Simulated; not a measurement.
**BN: the effect of functional**

BN:

```
N B
1.0
     1.25941    0.72712    3.39527
    -1.25941    0.72712    3.39527
     0.00000   -1.45424    3.39527
N B
1 1
Direct
  0.66724 0.66724 0.66724
  0.00033 0.00033 0.00033
```

The cell is a database's computed one.

The cell isn't the ideal one: volume scaled by 1.02.

Alike in all runs:

| Item | Value |
| --- | --- |
| Program | unnamed code |
| Task | single point |
| Potentials or basis | all-electron LAPW, scalar-relativistic |
| Basis error allowed | 0.001 eV/atom |
| k mesh | 12 × 12 × 12 |
| Occupations | fermi-dirac, width 0.05 eV |
| Spin | no spin polarisation |

```tsv
functional	cutoff	gap on the mesh (eV)	pressure (GPa)
LDA	520 eV (chosen from the basis error)	?	?
PBEsol	518 eV (chosen from the basis error)	4.16	-3.9
r2SCAN	517 eV (chosen from the basis error)	4.77	-5.0
```

Task: What does the run with functional LDA give?

Result: gap on the mesh 4.08 eV; pressure -8.6 GPa.

A k mesh can miss the band edges.

Time and hardware: 3 timed runs behind this (inputs of 2 atoms) needed 39 to 62 s of wall time each, on one thread of Arm Neoverse N1 or Arm Neoverse V1. The hosts were shared, and the program was a development build.
